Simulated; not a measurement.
# Ga₂AsP: a line through an energy map

One line of a two-coordinate grid on Ga2AsP (R3m, No. 160; 4 atoms in the cell): amplitude of mode 12 (338 cm⁻¹) is varied, at amplitude of mode 4 (69 cm⁻¹) = −0.46 Å.

Program: an electronic-structure code. Level of theory: DFT PBE, scalar-relativistic, plane waves, PAW. These are calculated values, not measurements.

2 further runs of the same task are left out: 2 set aside as unsound or not needed.

**1. The starting structure**

The structure is trigonal, space group R3m (No. 160). The conventional cell has a = 3.977 Å, b = 3.977 Å, c = 19.494 Å, α = 90.00°, β = 90.00°, γ = 120.00°. Around Ga (site symmetry 3m) lie 3 P at 2.42 Å and 1 As at 2.48 Å. Ga (site symmetry 3m) has 1 P at 2.39 Å and 3 As at 2.45 Å as nearest neighbours. P (site symmetry 3m) has 4 Ga at 2.39 to 2.42 Å as nearest neighbours. As (site symmetry 3m) has 4 Ga at 2.45 to 2.48 Å as nearest neighbours.

Coordinates:

```
CELL_PARAMETERS angstrom
1.98836 1.14798 6.49801
-1.98836 1.14798 6.49801
0.00000 -2.29597 6.49801
ATOMIC_POSITIONS crystal
Ga 0.99746 0.99746 0.99746
Ga 0.50263 0.50263 0.50263
P 0.62505 0.62505 0.62505
As 0.12486 0.12486 0.12486
```

It goes back to an entry of the Materials Project, which need not be the stable form.

It is the result of an earlier relaxation at this level (volume 22.25 Å³/atom; gap on the mesh: 0.73 eV).

**2. Plan of the line**

The energy is mapped over two normal modes frozen in (zone-centre modes of the cell shown).

The axes are (1) amplitude of mode 4 (69 cm⁻¹), largest displacement: 5 values from −0.46 Å; (2) amplitude of mode 12 (338 cm⁻¹), largest displacement: 5 values from −0.193 Å.

Nothing else is relaxed (the cell and all other modes fixed). Energies count from the relaxed high-symmetry cell. Points are written as (first, second).

The modes come from a phonon run on the reference cell, made beforehand.

Displacement patterns for an amplitude of 1 (Å):

```tsv
atom	x1	y1	z1	x2	y2	z2
Ga1	-0.500	0.866	0.000	0.000	0.000	-0.160
Ga2	0.348	-0.603	0.000	0.000	0.000	-0.280
P3	-0.445	0.771	0.000	0.000	0.000	1.000
As4	0.325	-0.564	0.000	0.000	0.000	-0.004
```

**3. The run at (−0.46 Å, −0.193 Å)**

Contents of input.yaml:

```yaml
crystal:
  lattice:
    - [1.9883644758, 1.1479827653, 6.4980099556]
    - [-1.9883644758, 1.1479827653, 6.4980099556]
    - [0.0, -2.2959655307, 6.4980099556]
  atoms:
    - { symbol: Ga, position: [0.9990462837, 0.883121863, 1.1149707044] }
    - { symbol: Ga, position: [0.5054046751, 0.5861299846, 0.4246793656] }
    - { symbol: P, position: [0.6151516556, 0.5119025112, 0.7184008] }
    - { symbol: As, position: [0.1248924271, 0.2003339878, 0.0494508664] }
basis:
  ecutwfc: 420
kpoints:
  mp_grid: { grid: [9, 9, 9] }
hamiltonian:
  xc: pbe
  pseudopotentials: { kind: paw, paw: { folder: soft_1 } }
scf:
  occupations: { method: gaussian, width: 0.05 }
output:
  forces: true
  stress: true
  eigenvalues: true
  write_density: true
  write_potential: true
  elf: true
  volumetric_format: npy
```

Started as:

```console
dft run input.yaml --threads 1 --pin off --max-ram 2048MiB --backend cpu --events-out ev --progress --plain --runs-dir out
```

Further runs follow: the other points of the line.

**Question.** What will these runs give? Wanted: for each run, amplitude of mode 12; energy; slope; pressure; largest force on an atom.

**Answer**, as computed:

| amplitude of mode 12 (338 cm⁻¹), largest displacement (Å) | step | energy (eV) | slope (eV per Å) | pressure (GPa) | band gap on the k-mesh (eV) | largest force on an atom (eV/Å) |
| --- | --- | --- | --- | --- | --- | --- |
| −0.193 | 3 | 0.482 | −2.38 | −0.61 | 0.29 | 2.01 |
| −0.097 | 4 | 0.337 | −0.70 | −1.06 | 0.50 | 0.70 |
| 0.000 | 5 | 0.332 | 0.53 | −0.98 | 0.41 | 0.70 |
| 0.097 | 6 | 0.427 | 1.40 | −0.55 | 0.31 | 1.12 |
| 0.193 | 7 | 0.591 | 1.96 | 0.10 | 0.21 | 1.57 |

Energies count from the relaxed high-symmetry cell. Slopes come from the forces (and the stress, where the cell changes), not from differences of energies.

In words: The lowest point of the line is at 0.000 Å, 0.332 eV from the zero. A fit to energies and slopes at the lowest point and its two neighbours puts the minimum at −0.0454 Å, with a curvature of about 13 eV per Å². The highest point computed, at 0.193 Å, lies 0.260 eV above the lowest. This is one cut through a surface in two coordinates; the map's lowest point lies off it. A rigid map gives upper bounds: relaxing the other coordinates can only lower a point.

These are semilocal Kohn-Sham gaps, which aren't the measured quantity. Such gaps usually fall short of the measured ones.

Timing: 8 timed runs behind this (inputs of 4 atoms) took 6.8 s to 10 min of wall time each (median 59 s), on one thread of Arm Neoverse N1 or Intel Xeon Platinum 8488C (Sapphire Rapids). For example: PBE single point (5 runs), 51 to 67 s each; PBE cell relaxation, 3.5 min. The times give a sense of scale, and aren't a controlled comparison. The hosts were shared, and the program was a development build.
